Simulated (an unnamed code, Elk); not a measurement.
## Core holes on Te in Te2Pt

```yaml
crystal:
  lattice:
    - [4.01000, 0.00000, 0.00000]
    - [-2.00500, 3.47276, 0.00000]
    - [0.00000, 0.00000, 5.20100]
  atoms:
    - { symbol: Te, position: [0.33333, 0.66667, 0.25000] }
    - { symbol: Te, position: [0.66667, 0.33333, 0.75000] }
    - { symbol: Pt, position: [0.00000, 0.00000, 0.00000] }
```

The cell is entry 9009116 of the Crystallography Open Database, unrelaxed; the entry departs somewhat from later or room-temperature determinations.

Computed with Elk 11.2.3 (with local patches); functional LDA, scalar-relativistic. Settings: a Γ-centred 7×7×5 k mesh, Fermi–Dirac smearing of 0.082 eV, R·Kmax = 7, lmax = 8, sphere radii Te 2.29, Pt 2.47 bohr, no spin polarisation. Methods: all-electron APW+lo with Dirac cores.

Spin–orbit coupling is left out of the bands (the Dirac cores keep it), which matters for the heavy atoms. Elk's basis wasn't converged run by run.

Part or all of an electron is taken from a core state of atom 1 (Te) and put into the lowest empty bands, so the cell stays neutral. The hole repeats at 4.0 Å and is shared by both spins, which makes its energy higher than that of a spin-polarised hole, most of all for deep s shells.

```
         hole  ground-state level below the Fermi level (eV)  ΔE per electron (eV)  level below the new Fermi level (eV)  valence charge drawn into the sphere (e)
0.50 in 3d5/2                                         551.09                560.06                                569.30                                         ?
1.00 in 3d5/2                                         551.09                569.24                                587.83                                     0.860
1.00 in 3d3/2                                         561.78                580.22                                599.10                                     0.861
```

(1) Fill in "valence charge drawn into the sphere (e)" for the row "0.50 in 3d5/2".

(2) Which two entries should agree by Slater's transition-state argument, and do they?

(3) What spin–orbit splitting do the two whole holes give?

(4) What does the unnamed code give on PAW files with a hole dataset, in the same cell and mesh (cutoff 420 eV, files made under PBE, valence with spin)?

## Answers

(1) 0.426.

(2) The level at half a hole and the energy of the whole hole: 569.30 against 569.24 eV, a difference of 0.05 eV. The whole hole costs 18.2 eV more than the depth of the ground-state level.

(3) 10.98 eV, against 10.69 eV between the ground-state levels.

(4) 3p 815.41 eV, 2p 4416.85 eV, 3d 572.95 eV. For p, d and f shells these are weighted means of the spin–orbit lines, which lie above the line of higher j. The two programs treat the hole's spin and the core's relativity in different ways, so their absolute values needn't agree.

Wall time of the runs with 3 atoms in the input: unnamed code (2 runs), 15 to 26 s each. They ran on one thread of Intel Xeon Platinum 8488C (Sapphire Rapids). The hosts were shared with other jobs. The unnamed code was a development build.
